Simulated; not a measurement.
Zn2SeS: start and end of a relaxation

The guess for Zn2SeS was made by a generator: random cell by space group and Wyckoff sites (Immm, No. 71). Its size is a rough estimate.

POSCAR.start

```
Zn Se S
1.0
    -2.42822    3.02696    3.11971
     2.42822   -3.02696    3.11971
     2.42822    3.02696   -3.11971
Zn Se S
2 1 1
Direct
  0.76143 0.76143 0.00000
  0.23857 0.23857 0.00000
  0.00000 0.50000 0.50000
  0.50000 0.00000 0.50000
```

Method: DFT PBE, scalar-relativistic, plane waves, PAW. Cutoff 420 eV, Gaussian smearing, Γ-centred meshes. Cell and atoms relax first on a coarse mesh and then on a finer one. In between, the cell is made exact in the group found at 0.06 Å. In metals the finer mesh still leaves noise of several meV/atom or more. The steps can't lower the symmetry of their start. No spin polarisation.

POSCAR.end

```
Zn Se S
1.0
    -1.74139    3.48860    4.43889
     1.74139   -3.48860    4.43889
     1.74139    3.48860   -4.43889
Zn Se S
2 1 1
Direct
  0.26325 0.00000 0.26325
  0.73675 0.00000 0.73675
  0.00000 0.50000 0.50000
  0.50000 0.50000 0.00000
```

The symmetry stays Immm (No. 71). The volume per atom grows by 17.6 %, from 22.9 to 27.0 Å³. The shortest distance goes from 2.85 Å (Zn–Se) to 2.40 Å (Zn–S). The energy falls by about 0.50 eV/atom (the start's value is from the coarse mesh). The end is written in a standard setting, so origin, axes and order of atoms can differ from the start's.

```json
{
  "Volume per atom": "27.0 Å³",
  "Density": "3.7 g/cm³",
  "Energy over the elements": "−0.22 eV/atom",
  "Gap on the 14×14×14 mesh of the 4-atom cell": "0 eV (a metal)"
}
```

The zero of energy is the elements' standard structures at the same level; no fitted shifts are applied.

The last run used Gaussian smearing of 0.10 eV. No dispersion correction is applied, so the spacing and binding between layers, chains or molecules are poorly described. The reference forms of S and Se are held partly by dispersion forces, which this level lacks. Symmetry constrained the relaxation, so the result can be a saddle point. In all, the 4 runs took 5.3 min on 1 thread of AMD EPYC 7R43 64-Core Processor (Zen 3), with other jobs on the host. Another cell of Zn2SeS relaxed alike, in P-4m2 (a Materials Project cell), lies 0.54 eV/atom lower, so this cell isn't the stable form at this level.
